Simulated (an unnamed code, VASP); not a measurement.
# Cross-check of Sn18O35 (V_O2) between VASP and the unnamed code, part 2 of 3

Aim: how closely do two programs agree when they are given the same cell, functional and k mesh? Of the first pair: The structure shown is the start of the unnamed-code relaxation below; VASP solves that cell, so the two are compared at the walk's first step.

VASP 6.6.1 and the unnamed code.

So far: Starting point; the unnamed code: relaxation, r2SCAN.

**3. VASP: single point, r2SCAN, start cell, pair 1**

Level of this step: r2SCAN; plane waves and PAW (Sn_d, O) (VASP).

The same cell, functional and mesh now go to VASP, with its own data sets.

Lines of VASP's logs that name or quote its potential files are left out.

INCAR reads:

```
SYSTEM = Sn18O35
PREC = Accurate
ENCUT = 580
EDIFF = 1E-06
NELM = 120
ISMEAR = 0
SIGMA = 0.01
LREAL = Auto
ALGO = Normal
METAGGA = R2SCAN
LASPH = .TRUE.
NBANDS = 272
LORBIT = 11
LWAVE = .FALSE.
LCHARG = .FALSE.
ISIF = 2
ISYM = 0
GGA_COMPAT = .FALSE.
EFERMI = MIDGAP
LMIXTAU = .TRUE.
NCORE = 2
```

POSCAR reads:

```
Sn18O35
1.0
    9.5155030731      4.7577515366      0.0000000000
   -4.7577515366      4.7577515366      0.0000000000
    0.0000000000      0.0000000000      9.6020443945
Sn O
18 35
Direct
    0.9991554834      0.4956439995      0.1623389703
    0.3323550325      0.1711855542      0.1703738217
    0.6709603564      0.8375530548      0.1688201943
    0.9974518776      0.9955275793      0.0038624066
    0.3355994923      0.6665978615      0.0045533012
    0.6690763432      0.3382980359      0.0037092101
    0.9992936439      0.4979454367      0.4949857348
    0.3302747081      0.1666129460      0.5039636145
    0.6624997072      0.8301503283      0.5027088817
    0.0040636843      0.9978964854      0.3340217841
    0.3373599177      0.6702607963      0.3305093030
    0.6711434261      0.3352216527      0.3355500004
    0.9967095802      0.4928176644      0.8336477807
    0.3371908602      0.1694444656      0.8365459136
    0.6672967911      0.8267585300      0.8351684986
    0.9957570994      0.9984040080      0.6693294403
    0.3290611096      0.6631401358      0.6642169873
    0.6657610517      0.3273401987      0.6700038800
    0.0019258397      0.8000645482      0.1664747562
    0.3299494144      0.4655448376      0.1661275385
    0.6655827462      0.1328591167      0.1696447062
    0.9978283159      0.1875741779      0.1694236074
    0.3307906381      0.8649063117      0.1689833887
    0.6679784156      0.5219481613      0.1640297561
    0.2050929574      0.0997117363      0.0046643192
    0.5402014615      0.7716009629      0.9959160780
    0.8663466279      0.4297084420      0.0009821867
    0.1271808743      0.5572598694      0.9985390611
    0.4666495612      0.2353179490      0.9971763305
    0.7944706593      0.8984708359      0.0048632352
    0.9954281625      0.8025126233      0.4981617251
    0.3354534849      0.4720142802      0.5045610915
    0.6654864122      0.1437071681      0.5036326434
    0.9974063379      0.1908741961      0.4957649438
    0.3372489409      0.8662624144      0.4980299823
    0.6632446670      0.5221196709      0.5028205246
    0.2014553148      0.1010522855      0.3378191005
    0.5365751687      0.7664590382      0.3283433059
    0.8714891130      0.4384893405      0.3380869601
    0.1339182304      0.5696742069      0.3341434249
    0.4658432279      0.2381874417      0.3317156086
    0.7912287217      0.8940177520      0.3338889999
    0.0040120492      0.8088761334      0.8303484833
    0.3287681141      0.4729526085      0.8324941722
    0.6647377392      0.1423163851      0.8294437802
    0.0009773524      0.1980481731      0.8288571343
    0.3330474464      0.8675150369      0.8314852204
    0.6666112432      0.5330949533      0.8366466213
    0.2001972275      0.1021224689      0.6635932660
    0.8701767284      0.4424700023      0.6670322211
    0.1267728384      0.5659688852      0.6707138330
    0.4669702308      0.2363313128      0.6649239201
    0.7959965902      0.9026980428      0.6626333662
```

KPOINTS reads:

```
Points of the shifted mesh
1
Reciprocal
 0.2500000000  0.2500000000  0.2500000000 1
```

The projector-augmented-wave data sets are Sn_d and O (PBE family, release 64).

The run is started by

```
> mpirun -np 8 vasp_std
```

Numbers of over 12 decimals in the logs are rounded to 6 here.

What it wrote:

```text
[banner, memory and clock lines left out]
running    8 mpi-ranks, on    1 nodes
[...]
|                                                                             |
|               ----> ADVICE to this user running VASP <----                  |
|                                                                             |
|     You enforced a specific xc type in the INCAR file but a different       |
|     [... a line on the potential file left out ...]
|     I HOPE YOU KNOW WHAT YOU ARE DOING!                                     |
|                                                                             |

 LDA part: xc-table for (None), standard interpolation
 POSCAR, INCAR and KPOINTS ok, starting setup
[...]
entering main loop
       N       E                     dE             d eps       ncg     rms          rms(c)
DAV:   1     0.103558753283E+05    0.10356E+05   -0.19177E+05   544   0.295E+03
DAV:   2     0.191560966667E+04   -0.84403E+04   -0.80760E+04   544   0.931E+02
DAV:   3    -0.545029199783E+03   -0.24606E+04   -0.23112E+04   560   0.372E+02
DAV:   4    -0.897375578410E+03   -0.35235E+03   -0.34326E+03   632   0.146E+02
[...]
DAV:  21    -0.749894561211E+03   -0.73356E-04   -0.18128E-05   528   0.147E-02    0.185E-03
DAV:  22    -0.749894592090E+03   -0.30879E-04   -0.13530E-05   552   0.130E-02    0.201E-03
DAV:  23    -0.749894592129E+03   -0.38912E-07   -0.54257E-07   376   0.453E-03
   1 F= -.74989459E+03 E0= -.74989459E+03  d E =0.000000E+00
```

OUTCAR, selected parts (step 3):

```text
  Total       10.1574470      9.5870925      9.8020497     -2.5910139      1.1036185      0.9885901
  in kB       24.9578210     23.5564053     24.0845759     -6.3663696      2.7116965      2.4290607
  external PRESSURE =      24.1996007 kB  Pullay stress =       0.0000000 kB

 POSITION                                       TOTAL-FORCE (eV/Angst)
 -----------------------------------------------------------------------------------
      7.14932      7.11188      1.55879         0.318883      0.176590      1.349720
      2.34807      2.39572      1.63594         1.139052     -0.258784     -0.265659
      2.39966      7.17713      1.62102        -0.121951     -1.181884     -0.191886
      4.75478      9.48210      0.03709         0.584130      0.578370     -1.285422
      0.02189      4.76821      0.04372        -0.655180      0.244760     -1.434425
      4.75706      4.79284      0.03562        -0.035139     -1.571282     -0.915294
      7.13968      7.12349      4.75288         0.372266      0.536584      1.838634
      2.35003      2.36407      4.83908         0.714671      0.519799     -0.555064
      2.35437      7.10166      4.82703        -0.456119     -0.430103      0.224096
     -4.70908      4.76708      3.20729        -0.892061     -1.258024      0.434013
      0.02122      4.79401      3.17357        -0.258845     -0.438866      0.978855
      4.79137      4.78804      3.22197        -0.680592     -0.717885     -0.027648
      7.13949      7.08680      8.00472        -0.627816      0.866836     -0.620286
      2.40237      2.41044      8.03255        -0.634093     -0.248078     -0.900515
[...]
-----------------------------------------------------------------------------------
    total drift:                               -0.005893     -0.016121      0.011120

  FREE ENERGIE OF THE ION-ELECTRON SYSTEM (eV)
  ---------------------------------------------------
  free  energy   TOTEN  =      -749.8945921291 eV

  energy  without entropy=     -749.8945921291  energy(sigma->0) =     -749.89459213

[... 2 further parts left out ...]
[key lines of the parts left out:]
E-fermi :   7.9043
```

The run ends at a pressure of 2.42 GPa, with forces up to 2.1 eV/Å.

**4. Comparison**

Known differences besides the potentials themselves: VASP keeps PBE cores, the unnamed code makes them for the functional; fixed occupations in the unnamed code, narrow Gaussian smearing in VASP; the cutoff is 500 eV in the unnamed code and 580 eV in VASP (PREC = Accurate, projectors in real space). Total energies have different zeros and are not compared.

Forces on 8 of the 53 atoms, those with the largest forces and the largest differences (eV/Å; atoms numbered as in POSCAR):

```tsv
atom	unnamed code x, y, z	VASP x, y, z
Sn5	-0.620, 0.246, -1.403	-0.655, 0.245, -1.434
Sn6	-0.043, -1.507, -0.870	-0.035, -1.571, -0.915
Sn7	0.349, 0.515, 1.772	0.372, 0.537, 1.839
Sn10	-0.851, -1.196, 0.458	-0.892, -1.258, 0.434
Sn15	-1.122, 0.999, -1.324	-1.194, 1.025, -1.428
Sn16	0.641, 0.433, -1.345	0.654, 0.455, -1.395
Sn17	-0.306, 0.717, 0.721	-0.271, 0.804, 0.747
O45	0.729, -0.495, 1.293	0.783, -0.544, 1.350
```

The forces differ by 32 meV/Å r.m.s., which is 4.8 % of the r.m.s. force of 0.670 eV/Å (both taken over all components).

**5. The unnamed code: relaxation, r2SCAN**

This run makes the geometry at which the two programs are then compared.

The structure compared here is the end of the unnamed-code relaxation.

This is the run of step 2 again, met here at its other cell.

**6. VASP: single point, r2SCAN, relaxed atoms in a fixed cell, pair 2**

The same cell, functional and mesh now go to VASP, with its own data sets.

INCAR is that of step 3.

POSCAR reads:

```
Sn18O35
1.0
    9.5155030733      4.7577515383      0.0000000000
   -4.7577515417      4.7577515383      0.0000000000
    0.0000000000      0.0000000000      9.6020443900
Sn O
18 35
Direct
    0.9985851630      0.4993267407      0.1671068134
    0.3317485198      0.1658078461      0.1670747433
    0.6679112419      0.8339135581      0.1671413200
    0.9976624389      0.9987654496      0.9998833358
    0.3329215792      0.6663427621      0.0012990673
    0.6663352104      0.3334850445      0.0006663563
    0.0018991512      0.5009730460      0.5010791143
    0.3332200010      0.1666881457      0.5000855148
    0.6604794353      0.8299086049      0.5044308947
    0.9975810361      0.9988532822      0.3343722523
    0.3328910741      0.6664460007      0.3328491925
    0.6663389573      0.3327931288      0.3335221043
    0.0018644079      0.5009513754      0.8331500946
    0.3333129005      0.1666410668      0.8340440444
    0.6607110482      0.8305387736      0.8299262953
    0.0006476433      0.0004517067      0.6671528781
    0.3393975692      0.6697116621      0.6670483332
    0.6674796745      0.3335193211      0.6670573161
    0.9969762115      0.8047686256      0.1671585982
    0.3313317949      0.4709924867      0.1670641466
    0.6670106663      0.1395083320      0.1669237723
    0.9977459197      0.1926383516      0.1670811653
    0.3322226052      0.8606704523      0.1670395498
    0.6677438799      0.5277906500      0.1672569285
    0.2027091240      0.1006133878      0.0000378426
    0.5360282454      0.7670517093      0.0021750580
    0.8705971659      0.4354193109      0.9991627956
    0.1294304845      0.5652369958      0.0009425799
    0.4620832090      0.2318079392      0.0011013087
    0.7932640992      0.8968713115      0.9967474634
    0.0005477147      0.8057870746      0.5006242315
    0.3357178427      0.4736812585      0.5000092674
    0.6637024808      0.1383917240      0.5012833314
    0.0013736261      0.1952097039      0.5005016938
    0.3370172097      0.8627519041      0.5001533374
    0.6649666300      0.5254460739      0.5012106611
    0.2026436838      0.1005911084      0.3340679141
    0.5359507344      0.7674513699      0.3319778158
    0.8706369758      0.4343885391      0.3350372540
    0.1294368663      0.5655835220      0.3332494536
    0.4620396262      0.2316073394      0.3330368255
    0.7931784777      0.8972467901      0.3375683011
    0.0006945531      0.8058486568      0.8335955138
    0.3362583211      0.4739488271      0.8340244382
    0.6639883113      0.1389006744      0.8330736734
    0.0012707698      0.1951892055      0.8338561786
    0.3368246777      0.8625624614      0.8341199683
    0.6645282110      0.5256451752      0.8327260151
    0.2044472582      0.1017749809      0.6671202493
    0.8719308411      0.4350423541      0.6671322719
    0.1335622739      0.5672762243      0.6671468116
    0.4625022231      0.2317255810      0.6670428865
    0.7967033194      0.8989928929      0.6671361386
```

KPOINTS is that of step 3.

The run is started by

```
> mpirun -np 8 vasp_std
```

What it wrote:

```text
[banner, memory and clock lines left out]
running    8 mpi-ranks, on    1 nodes
[...]
[... a notice as in an earlier step ...]

 LDA part: xc-table for (None), standard interpolation
 POSCAR, INCAR and KPOINTS ok, starting setup
[...]
entering main loop
       N       E                     dE             d eps       ncg     rms          rms(c)
DAV:   1     0.103908542890E+05    0.10391E+05   -0.19161E+05   544   0.294E+03
DAV:   2     0.191652075747E+04   -0.84743E+04   -0.81188E+04   544   0.933E+02
DAV:   3    -0.553476746776E+03   -0.24700E+04   -0.23111E+04   568   0.372E+02
DAV:   4    -0.899988909347E+03   -0.34651E+03   -0.33855E+03   632   0.145E+02
[...]
DAV:  22    -0.751197232842E+03   -0.14623E-04   -0.45562E-06   464   0.768E-03    0.257E-03
DAV:  23    -0.751197235016E+03   -0.21735E-05   -0.44763E-07   312   0.315E-03    0.144E-03
DAV:  24    -0.751197235267E+03   -0.25064E-06   -0.37901E-07   304   0.263E-03
   1 F= -.75119724E+03 E0= -.75119724E+03  d E =0.000000E+00
```

Hardware: 8 MPI ranks of AMD EPYC 7R43 (Zen 3), shared host.

From OUTCAR (step 6):

```text
  Total        4.1586891      3.9212232      4.8097478     -4.4699282     -0.0022018      0.0542104
  in kB       10.2182977      9.6348213     11.8180114    -10.9830422     -0.0054099      0.1332001
  external PRESSURE =      10.5570435 kB  Pullay stress =       0.0000000 kB

 POSITION                                       TOTAL-FORCE (eV/Angst)
 -----------------------------------------------------------------------------------
      7.12637      7.12669      1.60457         0.006609      0.002025     -0.001148
      2.36788      2.36725      1.60426        -0.002347      0.006049     -0.000271
      2.38796      7.14531      1.60490         0.001187     -0.001708      0.002945
      4.74138      9.49851      9.60092         0.010074      0.007362     -0.000323
     -0.00238      4.75425      0.01247         0.009807      0.007026      0.001328
      4.75388      4.75690      0.00640         0.004600      0.002202      0.000206
     -2.36543      2.39254      4.81138         0.000766     -0.002170      0.002906
      2.37770      2.37844      4.80184        -0.002486     -0.001933     -0.002052
      2.33630      7.09090      4.84357        -0.041356     -0.039300      0.055205
      4.74019      9.49854      3.21066         0.009825      0.011371      0.000340
     -0.00316      4.75460      3.19603         0.006323      0.004939      0.004299
      4.75720      4.75362      3.20249        -0.001231      0.002700     -0.004089
     -2.36566      2.39227      7.99994         0.004639      0.001962      0.001184
      2.37880      2.37866      8.00853        -0.002568     -0.001251      0.002911
[...]
-----------------------------------------------------------------------------------
    total drift:                                0.035772      0.019369      0.012256

  FREE ENERGIE OF THE ION-ELECTRON SYSTEM (eV)
  ---------------------------------------------------
  free  energy   TOTEN  =      -751.1972352666 eV

  energy  without entropy=     -751.1972352666  energy(sigma->0) =     -751.19723527

[... 2 further parts left out ...]
[key lines of the parts left out:]
E-fermi :   7.6794
```

The run ends at a pressure of 1.06 GPa, with forces up to 0.095 eV/Å.

**7. Differences**

Compared:

```tsv
quantity	unnamed code	VASP	difference
gap on the k mesh (eV)	2.058	2.079	-0.021
```

The largest component of a force difference here is 63 meV/Å. A gap on the mesh is an upper bound, since the band edges may lie between its points.

**8. The unnamed code: relaxation, r2SCAN**

The two programs are compared at the cell with which this relaxation starts, whose forces are those of its first step.

The structure compared here is the start of the unnamed-code relaxation; VASP solves that cell, so the two are compared at the walk's first step.

input.yaml reads:

```yaml
crystal:
  lattice:
    - [9.51550307, 4.75775154, 0.0]
    - [-4.75775154, 4.75775154, 0.0]
    - [0.0, 0.0, 9.60204439]
  atoms:
    - { symbol: Sn, position: [0.0, 0.5, 0.16666667] }
    - { symbol: Sn, position: [0.33333333, 0.16666667, 0.16666667] }
    - { symbol: Sn, position: [0.66666667, 0.83333333, 0.16666667] }
    - { symbol: Sn, position: [0.0, 0.0, 0.0] }
    - { symbol: Sn, position: [0.33333333, 0.66666667, 0.0] }
    - { symbol: Sn, position: [0.66666667, 0.33333333, 0.0] }
    - { symbol: O, position: [0.0, 0.80594277, 0.16666667] }
    - { symbol: O, position: [0.33333333, 0.47260943, 0.16666667] }
    - { symbol: O, position: [0.66666667, 0.1392761, 0.16666667] }
    - { symbol: O, position: [0.0, 0.19405723, 0.16666667] }
    - { symbol: O, position: [0.33333333, 0.8607239, 0.16666667] }
    - { symbol: O, position: [0.66666667, 0.52739057, 0.16666667] }
    - { symbol: O, position: [0.20396184, 0.10198092, 0.0] }
    - { symbol: O, position: [0.53729518, 0.76864759, 0.0] }
    - { symbol: O, position: [0.87062851, 0.43531426, 0.0] }
    - { symbol: O, position: [0.12937149, 0.56468574, 0.0] }
    - { symbol: O, position: [0.46270482, 0.23135241, 0.0] }
    - { symbol: O, position: [0.79603816, 0.89801908, 0.0] }
    - { symbol: Sn, position: [0.0, 0.5, 0.5] }
    - { symbol: Sn, position: [0.33333333, 0.16666667, 0.5] }
    - { symbol: Sn, position: [0.66666667, 0.83333333, 0.5] }
    - { symbol: Sn, position: [0.0, 0.0, 0.33333333] }
    - { symbol: Sn, position: [0.33333333, 0.66666667, 0.33333333] }
    - { symbol: Sn, position: [0.66666667, 0.33333333, 0.33333333] }
    - { symbol: O, position: [0.0, 0.80594277, 0.5] }
    - { symbol: O, position: [0.33333333, 0.47260943, 0.5] }
    - { symbol: O, position: [0.66666667, 0.1392761, 0.5] }
    - { symbol: O, position: [0.0, 0.19405723, 0.5] }
    - { symbol: O, position: [0.33333333, 0.8607239, 0.5] }
    - { symbol: O, position: [0.66666667, 0.52739057, 0.5] }
    - { symbol: O, position: [0.20396184, 0.10198092, 0.33333333] }
    - { symbol: O, position: [0.53729518, 0.76864759, 0.33333333] }
    - { symbol: O, position: [0.87062851, 0.43531426, 0.33333333] }
    - { symbol: O, position: [0.12937149, 0.56468574, 0.33333333] }
    - { symbol: O, position: [0.46270482, 0.23135241, 0.33333333] }
    - { symbol: O, position: [0.79603816, 0.89801908, 0.33333333] }
    - { symbol: Sn, position: [0.0, 0.5, 0.83333333] }
    - { symbol: Sn, position: [0.33333333, 0.16666667, 0.83333333] }
    - { symbol: Sn, position: [0.66666667, 0.83333333, 0.83333333] }
    - { symbol: Sn, position: [0.0, 0.0, 0.66666667] }
    - { symbol: Sn, position: [0.33333333, 0.66666667, 0.66666667] }
    - { symbol: Sn, position: [0.66666667, 0.33333333, 0.66666667] }
    - { symbol: O, position: [0.0, 0.80594277, 0.83333333] }
    - { symbol: O, position: [0.33333333, 0.47260943, 0.83333333] }
    - { symbol: O, position: [0.66666667, 0.1392761, 0.83333333] }
    - { symbol: O, position: [0.0, 0.19405723, 0.83333333] }
    - { symbol: O, position: [0.33333333, 0.8607239, 0.83333333] }
    - { symbol: O, position: [0.66666667, 0.52739057, 0.83333333] }
    - { symbol: O, position: [0.20396184, 0.10198092, 0.66666667] }
    - { symbol: O, position: [0.87062851, 0.43531426, 0.66666667] }
    - { symbol: O, position: [0.12937149, 0.56468574, 0.66666667] }
    - { symbol: O, position: [0.46270482, 0.23135241, 0.66666667] }
    - { symbol: O, position: [0.79603816, 0.89801908, 0.66666667] }
  host:
    repeats: [1, 1, 3]
    atoms:
      - { symbol: Sn, position: [0.0, 0.5, 0.5] }
      - { symbol: Sn, position: [0.33333333, 0.16666667, 0.5] }
      # ... 16 more atoms of the perfect host
total_charge: 2
basis:
  ecutwfc: 500
  xc_grid: 2
hamiltonian:
  xc: r2scan
  pseudopotentials: { kind: paw, paw: { folder: soft_1 } }
kpoints:
  mp_grid: { grid: [1, 1, 1], shift: [0.25, 0.25, 0.25] }
scf:
  occupations: { method: fixed }
  max_iter: 60
output:
  forces: true
  charged_corrections:
    epsilon: [4.6, 4.6, 4.91]
    static_epsilon: [13.48, 13.48, 10.42]
    defect_position: [0.537295, 0.768648, 0.666667]
relax:
  f_tol: 0.02
  max_steps: 80
  random_displacement: { amplitude: 0.05, seed: 2974 }
checkpoint:
  write: "../qp2.relax.run"
  compress: false
  write_wavefunctions: true
  write_every: 100000
```

The run is started by

```
> dft run input.yaml --threads 4 --pin off --max-ram 15073MiB --backend cpu --events-out ev --progress --plain --runs-dir out
```

What it wrote:

```text
[...]
Crystal: 53 atoms, lattice volume = 652.061 Å³
Basis set: ecut = 500 eV, 16551 PW (Γ), exchange–correlation on 160×100×144 points (8 copies of the dense FFT grid, shifted against one another)
Bands: 283, of which v1, the nominal top of the filled ones, is band 230 counted from 1 (229 counted from 0)
Symmetry: 1 space group operations
k-points: 1
[...]
SCF iter   1: F=—  HF=-128626.366069 eV  |F-HF|=—  |Δ(HF+E_count)|=         —  Δρ=8.85e-2  dr2=4.25e1  dr2_τ=4.51e0  ethr=3.10e-3  ⟨swp⟩=4.0  Hψ=900  notcnv=0  defer=51
[...]
- { symbol: Sn, position: [-0.00981941, 0.495189, 0.497469] }
    - { symbol: Sn, position: [0.335920, 0.167794, 0.501273] }
[...]
- { symbol: Sn, position: [0.683744, 0.841835, 0.848442] }
    - { symbol: Sn, position: [0.00102226, 0.000506228, 0.666539] }
    - { symbol: Sn, position: [0.307593, 0.653798, 0.666507] }
    - { symbol: Sn, position: [0.664752, 0.332131, 0.666515] }
[...]
- { symbol: O, position: [0.864163, 0.431278, 0.666535] }
    - { symbol: O, position: [0.114521, 0.558373, 0.666537] }
    - { symbol: O, position: [0.464035, 0.232797, 0.666518] }
    - { symbol: O, position: [0.780819, 0.890887, 0.666533] }
```

The job ended after 82 s (4 threads of Arm Neoverse V2, shared host; peak memory 1.8 GiB).

(Continued in part 3 of 3.)

[Lines on the potential files, build, host, timing and source positions are cut from VASP's logs without a mark.]

[Logs are printed without paths, hosts, clocks, repeated set-up lines and the standing remarks that a program may print on its own settings, such as how far it seeks lower states.]

[Hosts, paths, dates, database ids (printed as entryN), source tags and the programs' standing remarks are cut or masked in the printed files.]

[VASP runs that did not converge can be left out without a line of their own.]
